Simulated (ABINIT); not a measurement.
The system is Te2Pt.

```xyz
3
Lattice="4.0180 0.0000 0.0000 -2.0090 3.4797 0.0000 0.0000 0.0000 5.2120" Properties=species:S:1:pos:R:3 pbc="T T T"
Te    0.0000    2.3198    1.3030
Te    2.0090    1.1599    3.9090
Pt    0.0000    0.0000    0.0000
```

Program: ABINIT 10.8.3 (patched build). Alike in all runs: task single point; spin collinear, ferromagnetic start; cell as given; smearing gaussian 0.05 eV.

Q: Order these runs on this cell by their pressure, lowest first.
A. level r2SCAN+U; potentials or basis JTH PAW PBE v2.0; U Pt d U = 5 eV; k mesh 4 × 4 × 3; cutoff (eV) 490; fine-grid cutoff 979.61 eV; mesh quality coarse
B. level PBE+U; potentials or basis JTH PAW PBE v2.0; U Pt d U = 5 eV, J = 0.5 eV; k mesh 6 × 6 × 4; cutoff (eV) 544; fine-grid cutoff 1088.46 eV; mesh quality not flagged
C. level LDA+U; potentials or basis JTH PAW LDA v2.0; U Pt d U = 5 eV; k mesh 6 × 6 × 4; cutoff (eV) 544; fine-grid cutoff 1088.46 eV; mesh quality not flagged
D. level PBE+U; potentials or basis JTH PAW PBE v2.0; U Pt d U = 5 eV; fixed moment (μB) 6.0; k mesh 6 × 6 × 4; cutoff (eV) 544; fine-grid cutoff 1088.46 eV; mesh quality not flagged

A: C (1.4 GPa), A (6.7 GPa), B (8.3 GPa), D (33.2 GPa).

Caveats: some runs use coarse meshes; the U is typed as a test and isn't derived for this compound; the moment is held away from its start (some runs); the pressure on the cell as given is tens of GPa (some runs); the total moment is fixed, so each spin has its own Fermi level (some runs).

Wall-clock times with 3 atoms in the input: LDA+U single point, 58 s; PBE+U single point (2 runs), 67 to 91 s each; r2SCAN+U single point, 2.7 min. They ran on one thread of Arm Neoverse V1 or Arm Neoverse V2. Launch command: `abinit run.abi > log 2>&1`. Each time covers all that its run computed. The hosts were shared with other jobs, which can slow a run.
